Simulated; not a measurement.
# Ti (P6_3/mmc): further runs, part 2 of 2

Earlier steps stand in the parts before.

### Step 5. Relaxation of cell and atoms, PBEsol+D4

Input file input.yaml:

```yaml
crystal:
  lattice:
    - [2.95, 0.0, 0.0]
    - [-1.475, 2.5547749412, 0.0]
    - [0.0, 0.0, 4.68]
  atoms:
    - { symbol: Ti, position: [0.6666666667, 0.3333333333, 0.75] }
    - { symbol: Ti, position: [0.3333333333, 0.6666666667, 0.25] }
hamiltonian:
  xc: pbesol
  pseudopotentials: { kind: paw }
  dispersion: d4
kpoints:
  mp_grid: { grid: [10, 10, 6] }
scf:
  occupations: { method: fermi_dirac, width: 0.05 }
output:
  forces: true
  stress: true
relax:
  f_tol: 0.01
  max_steps: 40
  cell: { stress_tol: 0.05 }
```

Run with:

```sh
$ dft run input.yaml --threads 2 --pin off --max-ram 5632MiB --backend cpu --events-out ev --progress --plain --runs-dir out
```

It took 14 s on 2 threads of Intel Xeon at 2.50GHz (Skylake/Cascade Lake), shared host; peak memory 0.36 GiB.

The run converged. Its results:

- Free energy: -4948.0443 eV
- Relaxed volume: 16.57 Å³/atom
- Relaxed cell: a = 2.895 Å, b = 2.895 Å, c = 4.565 Å, α = 90.00°, β = 90.00°, γ = 120.00°
- Space group after relaxing (to 0.05 Å): P6_3/mmc (No. 194)
- Energy gained by relaxing: 23.6 meV/atom
- Ionic steps: 6
- Pressure after relaxing: 0.0 GPa

The path:
```csv
step,energy change (eV),largest force (eV/Å),volume (Å³)
1,0.0000,0.0000,35.27
2,-0.0467,0.0000,33.33
3,-0.0472,0.0000,33.12
4,-0.0472,0.0000,33.13
5,-0.0472,0.0000,33.14
6,-0.0471,0.0000,33.14
```

Final structure:
```yaml
crystal:
  lattice:
    - [2.89508, 0.00000, 0.00000]
    - [-1.44754, 2.50721, 0.00000]
    - [0.00000, 0.00000, 4.56511]
  atoms:
    - { symbol: Ti, position: [0.66667, 0.33333, 0.75000] }
    - { symbol: Ti, position: [0.33333, 0.66667, 0.25000] }
```

Caveat: the plane-wave basis is chosen anew once the cell has moved, so the energies of steps on either side of that aren't comparable; the PAW data sets come from PBE, with cores solved anew for the run's functional, which leaves a small shift of forces and pressure.

### Step 6. Relaxation of cell and atoms, RPBE+D3(BJ)

input.yaml: that of step 5 with these lines changed.

```diff
@@ -9,5 +9,5 @@
 hamiltonian:
-  xc: pbesol
+  xc: rpbe
   pseudopotentials: { kind: paw }
-  dispersion: d4
+  dispersion: d3bj
 kpoints:
```

Potentials or basis: built-in PAW.

Run with:

```sh
$ dft run input.yaml --threads 2 --pin off --max-ram 5632MiB --backend cpu --events-out ev --progress --plain --runs-dir out
```

Output:

```text
Warning: RAYON_NUM_THREADS=2 ignored (pool sized by the plan → 2); use --threads N
Engine: dft, x86_64-unknown-linux-gnu
Pseudopotentials: kind: paw
Pseudopotential: Ti, paw, valence charge 12, recommended cutoff 420 eV (normal), Ti.paw
Functional definition: RPBE
  parameter kappa = 0.804
  parameter beta = 0.06672455060314922
  exchange = rpbe_x(kappa = kappa, mu = beta*pi^2/3)
  correlation = pbe_c(beta = beta)
Crystal: 2 atoms, lattice volume = 35.271 Å³
Basis set: ecut = 420 eV, 687 PW (Γ), exchange–correlation on 40×40×64 points (8 copies of the dense FFT grid, shifted against one another)
Bands: 16, of which v1, the nominal top of the filled ones, is band 12 counted from 1 (11 counted from 0)
Symmetry: 24 space group operations
Space group: P63/mmc (ITA 194), of the structure as read, at distance tolerance 3.3e-5 Å
k-points: 56 of 600
Non-local potential: Ti, projectors of the file, l = 0: 3, l = 1: 2, l = 2: 3, l = 3: 1
PAW form: soft (Blöchl's): semilocal exchange-correlation on the pseudo side does not see the compensation charge
PAW frozen core: Ti, regenerated for the run's functional, and the local potential with it (the file was generated under x = pbe(κ = 0.804, μ = 0.2195149727645171), c = pbe(β = 0.06672455060314922))
PAW one-centre angular grid: Ti, 590 points (default); XC on 64 Gauss nodes
Initial density: superposition of atomic densities (neutral atoms: chi_scale 0, normalization atom), corrected by the library's trained network
Initial wavefunctions: pseudopotential atomic-orbital guess
Functional: x = rpbe, c = pbe(β = 0.06672455060314922)
SCF iter   1: F=—  HF=-5015.048161 eV  |F-HF|=—  |Δ(HF+E_count)|=         —  Δρ=5.26e-3  dr2=4.88e-3  ethr=1.77e-3  ⟨swp⟩=4.0  Hψ=3684  notcnv=0
preconditioner: auto → none  [metal: Δε(μ)=0.014 eV  Ē_g=2.801 eV  σ=0.050 eV  W_gap=0.07  n_scr=8 (ndim 8)  ℏωp=17.7 eV  f_vac=0.000  D(μ)=2.33/eV (n_scr^D=22)  sad-step TF]
SCF iter   2: F=—  HF=-5015.048131 eV  |F-HF|=—  |Δ(HF+E_count)|=   3.00e-5  Δρ=2.84e-3  dr2=1.59e-3  ethr=2.03e-5  ⟨swp⟩=1.0  Hψ=1344  notcnv=0
SCF iter   3: F=—  HF=-5015.048661 eV  |F-HF|=—  |Δ(HF+E_count)|=   5.31e-4  Δρ=3.75e-4  dr2=2.52e-5  ethr=6.64e-6  ⟨swp⟩=2.5  Hψ=1327  notcnv=0
SCF iter   4: F=—  HF=-5015.048700 eV  |F-HF|=—  |Δ(HF+E_count)|=   3.86e-5  Δρ=1.21e-4  dr2=4.79e-6  ethr=1.05e-7  ⟨swp⟩=2.2  Hψ=1512  notcnv=0
iter 5 did not close the SCF: its close was put off for the readings that it lacked (scf_convergence_deferred on its scf_iter line)
SCF iter   5: F=-5015.048699 eV  HF=-5015.048699 eV  |F-HF|=1.27e-9  |Δ(HF+E_count)|=   1.45e-6  Δρ=1.32e-5  dr2=3.82e-8  ethr=2.00e-8  ⟨swp⟩=2.8  Hψ=1659  notcnv=0
SCF iter   6: F=-5015.048699 eV  HF=-5015.048699 eV  |F-HF|=1.20e-10  |Δ(HF+E_count)|=   1.31e-8  Δρ=8.75e-7  dr2=7.58e-11  ethr=1.59e-10  ⟨swp⟩=1.8  Hψ=2715  notcnv=0
SCF 1 converged in 6 iterations: F = -5015.048699 eV  dr2 = 7.58e-11
[... 95 lines left out ...]
SCF iter   6: F=-5016.268792 eV  HF=-5016.268792 eV  |F-HF|=9.09e-13  |Δ(HF+E_count)|=  9.09e-13  Δρ=2.16e-9  dr2=4.08e-16  ethr=1.00e-12  ⟨swp⟩=1.0  Hψ=896  notcnv=0
SCF iter   7: F=-5016.268792 eV  HF=-5016.268792 eV  |F-HF|=9.09e-13  |Δ(HF+E_count)|=  1.82e-12  Δρ=7.71e-10  dr2=5.83e-17  ethr=1.00e-12  ⟨swp⟩=1.0  Hψ=2018  notcnv=0
SCF 8 converged in 7 iterations: F = -5016.268792 eV  dr2 = 5.83e-17
relax step   8: F+E_penalty+E_count = -5016.26879169 eV  Δ(F+E_penalty+E_count) = -7.754e-6 eV  max|allowed force component| = 2.591e-16 eV/Å  Δτ_max = 0.0000 Å  P = -0.002 GPa  Ω = 26.031 Å³  stress off target by 3.54e-3 GPa  SCF on the basis re-selected at this cell (its energy is not comparable with the rows above)  (7 SCF iters)
basis re-selected at this cell: Δ(F+E_penalty+E_count) = -7.754e-6 eV, ΔP = -0.001 GPa vs the last step (what re-selecting the basis moved, of the pressure what is left beyond the Pulay correction that the steps carried, after the strain that the cell walked since its last selection, with what the two solves' SCF thresholds leave and, on support functions, any second-order correction that the steps lacked; it is no measure of the basis error at this ecutwfc). This SCF's stress stands 3.54e-3 GPa from its target on what of the cell is left free (relax.cell.stress_tol is 5.00e-2 GPa) and its largest allowed force component is 2.59e-16 eV/Å (relax.f_tol is 1.00e-2 eV/Å): within both
SCF converged after 7 iterations
Free energy (F): -5016.268792 eV
Harris-Foulkes:  -5016.268792 eV  (|F-HF|=9.09e-13)
Internal energy: -5016.256384 eV  (E = F + TS)
E sigma→0 (E₀):  -5016.262588 eV
Entropy (-TS):   -0.012408 eV (-6.204 meV/atom)
Fermi energy:    18.660309 eV
--- Per-component energies (eV) ---
  E_band       = -183.451211
  E_kinetic    = 563.456702
  E_local      = -1300.583790  (includes V_loc(G=0)·N_el)
  E_nonlocal   = 16.638833
  E_hartree    = 567.348020
  E_xc         = -200.612185
  E_vxc        = -251.179206  (∫ρ·V_xc dr)
  E_paw        = -2106.994844  (= ΣΔE_a)
  E_vpaw       = -346.480020  (= ΣTr[D̂ρ^β])
  E_aug_tail   = 0.000230  (compensation charges beyond the density's cutoff)
  E_ewald      = -2545.831725
  E_disp       = -9.573086  (pairwise vdW)
  E_core_change = -0.104540  (= ΣΔE_core)
  E_smearing   = -0.012408  (= −TS)
  E_closure    = 0.000000  (closes the sum)
  Σ components = -5016.268792   (vs F -5016.268792, Δ=0.00e0)
--- Forces (eV/Å), atoms counted from 1 ---
  atom   1  Ti     0.00000000     0.00000000    -0.00000000
  atom   2  Ti     0.00000000    -0.00000000     0.00000000
  max |Σ_I F_I| component: 1.11e-16 eV/Å
--- Stress (GPa, compression-positive) ---
       -0.001341       0.000000       0.000000
        0.000000      -0.001341       0.000000
        0.000000       0.000000      -0.003542
  P = ⅓ Tr σ = -0.0021 GPa (-0.021 kbar)
--- Relaxed structure (6 steps of the walk, 6 accepted, 2 SCFs on fresh bases) ---
  F+E_penalty+E_count = -5016.26879169 eV   max|allowed force component| = 2.591e-16 eV/Å   (the final SCF, on the basis selected at the relaxed cell)
  cell:  # Å, volume = 26.0314 Å³
    - [2.6542240618412554, 4.619812982582289e-34, -2.1655373355854485e-35]
    - [-1.3271120309206277, 2.298625464890446, -8.914534095829786e-18]
    - [-3.435496518802942e-35, -1.6330213239519372e-17, 4.266694072763645]
  atoms:
    - { symbol: Ti, position: [0.6666666666666666, 0.3333333333333333, 0.7499999999999999] }
    - { symbol: Ti, position: [0.3333333333333333, 0.6666666666666666, 0.24999999999999997] }
```

Wall time 14 s (2 threads of Intel Xeon at 2.50GHz (Skylake/Cascade Lake), shared host); peak memory 0.36 GiB.

Results:

| Item | Value |
| --- | --- |
| Free energy | -5016.2688 eV |
| Relaxed volume | 13.02 Å³/atom |
| Relaxed cell | a = 2.654 Å, b = 2.654 Å, c = 4.267 Å, α = 90.00°, β = 90.00°, γ = 120.00° |
| Space group after relaxing (to 0.05 Å) | P6_3/mmc (No. 194) |
| Energy gained by relaxing | 610.0 meV/atom |
| Ionic steps | 8 |
| Pressure after relaxing | 0.0 GPa |

Step by step:
| step | energy change (eV) | largest force (eV/Å) | volume (Å³) |
| --- | --- | --- | --- |
| 1 | 0.0000 | 0.0000 | 35.27 |
| 2 | -0.8874 | 0.0000 | 30.42 |
| 3 | -1.2235 | 0.0000 | 26.01 |
| 4 | -1.2246 | 0.0000 | 26.03 |
| 5 | -1.2246 | 0.0000 | 26.02 |
| 6 | -1.2201 | 0.0000 | 26.02 |
| 7 | -1.2201 | 0.0000 | 26.03 |
| 8 | -1.2201 | 0.0000 | 26.03 |

Final structure:
```
CELL_PARAMETERS angstrom
2.65422 0.00000 0.00000
-1.32711 2.29863 0.00000
0.00000 0.00000 4.26669
ATOMIC_POSITIONS crystal
Ti 0.66667 0.33333 0.75000
Ti 0.33333 0.66667 0.25000
```

Caveat: the volume moved by over 15 %; the plane-wave basis is chosen anew once the cell has moved, so the energies of steps on either side of that aren't comparable; the volume moved by -26 % from the deposited cell, more than functionals usually miss; the PAW data sets come from PBE, with cores solved anew for the run's functional, which leaves a small shift of forces and pressure.

### Step 7. Summary

```csv
level,pressure (GPa),relaxed volume (Å³/atom)
revPBE+D3(BJ),0.0,16.07
revPBE+D4,0.0,17.31
PBEsol+D3(BJ),0.0,15.88
PBEsol+D4,0.0,16.57
RPBE+D3(BJ),0.0,13.02
```

Alike in all rows: task relaxation of cell and atoms; potentials or basis built-in PAW; no spin polarisation; cell relaxed; k mesh 10 × 10 × 6; cutoff (eV) 420; smearing fermi-dirac 0.05 eV.

Caveats: the plane-wave basis is chosen anew once the cell has moved, so the energies of steps on either side of that aren't comparable; the PAW data sets come from PBE, with cores solved anew for the run's functional, which leaves a small shift of forces and pressure; the volume moved by over 15 % (some runs); the volume moved by -26 % from the deposited cell, more than functionals usually miss (some runs).

Total energies depend on the potentials used, so only differences within one code and one set of settings carry meaning.
